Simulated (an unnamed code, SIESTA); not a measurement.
This is a calculation of TiPd for the unnamed code. The cell comes from a database or a generator and needn't be the stable form of this composition.

Contents of input.yaml:

```yaml
crystal:
  lattice:
    - [2.81470904, 0.0, 0.0]
    - [0.0, 2.81470904, 0.0]
    - [0.0, 0.0, 3.86576424]
  atoms:
    - { symbol: Pd, position: [0.5, 0.5, 0.5] }
    - { symbol: Ti, position: [0.0, 0.0, 0.0] }
kpoints:
  mp_grid: { grid: [9, 9, 7] }
scf:
  occupations: { method: fermi_dirac, width: 0.05 }
hamiltonian:
  xc: pbesol
  pseudopotentials: { kind: all_electron, lapw: { basis_error: 0.001 } }
output:
  forces: true
  stress: true
  eigenvalues: true
  populations: true
```

Potentials or basis: all-electron LAPW, scalar-relativistic.

The run is started by

```sh
$ dft run input.yaml --threads 1 --pin off --max-ram 3072MiB --backend cpu --events-out ev --progress --plain --runs-dir out
```

Question: Set up the same calculation for SIESTA 5.4.2. Potentials or basis there: files PseudoDojo sr-pbesol-0.4.1-standard, DZP (energy shift 0.003 Ry; two zetas on semicore shells).

Answer: As run (cutoffs and basis follow the program's own potentials, and thresholds, step limits or extra output files can differ):

TiPd.fdf

```
SystemName                      TiPd
SystemLabel                     TiPd
NumberOfSpecies                 2
NumberOfAtoms                   2
%block ChemicalSpeciesLabel
  1  46 Pd
  2  22 Ti
%endblock ChemicalSpeciesLabel

LatticeConstant                 1.0 Ang
%block LatticeVectors
     2.8147090400     0.0000000000     0.0000000000
     0.0000000000     2.8147090400     0.0000000000
     0.0000000000     0.0000000000     3.8657642400
%endblock LatticeVectors
AtomicCoordinatesFormat         Fractional
%block AtomicCoordinatesAndAtomicSpecies
     0.5000000000     0.5000000000     0.5000000000  1  Pd
     0.0000000000     0.0000000000     0.0000000000  2  Ti
%endblock AtomicCoordinatesAndAtomicSpecies

%block kgrid.MonkhorstPack
    9   0   0  0.0
    0   9   0  0.0
    0   0   7  0.0
%endblock kgrid.MonkhorstPack
XC.Functional                   GGA
XC.Authors                      PBEsol
PAO.BasisSize                   DZP
PAO.EnergyShift                 0.003 Ry
Mesh.Cutoff                     800 Ry
OccupationFunction              FD
ElectronicTemperature           0.05 eV
MaxSCFIterations                120
SCF.MustConverge                false
SCF.Mixer.Method                Pulay
SCF.Mixer.Weight                0.25
SCF.Mixer.History               8
SCF.DM.Tolerance                5.0e-05
SCF.H.Tolerance                 1.0e-03 eV
WriteForces                     true
Charge.Mulliken                 end
Charge.Hirshfeld                end
Charge.Voronoi                  end
SaveRho                         true
SaveElectrostaticPotential      true
%block PAO.Basis
  Pd 5
  n=4 0 2
    2.827 0.000
  n=5 0 2
    8.651 0.000
  n=4 1 2
    3.241 0.000
  n=5 1 1
    8.651
  n=4 2 2
    5.842 0.000
  Ti 5
  n=3 0 2
    3.151 0.000
  n=4 0 2
    8.703 0.000
  n=3 1 2
    3.568 0.000
  n=4 1 1
    8.703
  n=3 2 2
    6.267 0.000
%endblock PAO.Basis
```

Potentials or basis: PseudoDojo 0.4 standard (PBEsol files), converted to PSML, two zetas on semicore shells, DZP (energy shift 0.003 Ry; two zetas on semicore shells).

The run is started by

```bash
$ siesta TiPd.fdf > TiPd.out 2>&1
```

Both were run:

|  | unnamed code | SIESTA |
| --- | --- | --- |
| Pressure | -4.0 GPa | -3.8 GPa |

Where the unnamed code's input types no cutoff or centring, it takes its own default and a Γ-centred mesh.

Pressure is positive in compression.

Wall time with 2 atoms in the input: PBEsol single point in the unnamed code, 19 s on one thread of Arm Neoverse V2. The hosts were shared, and the unnamed code was a development build.
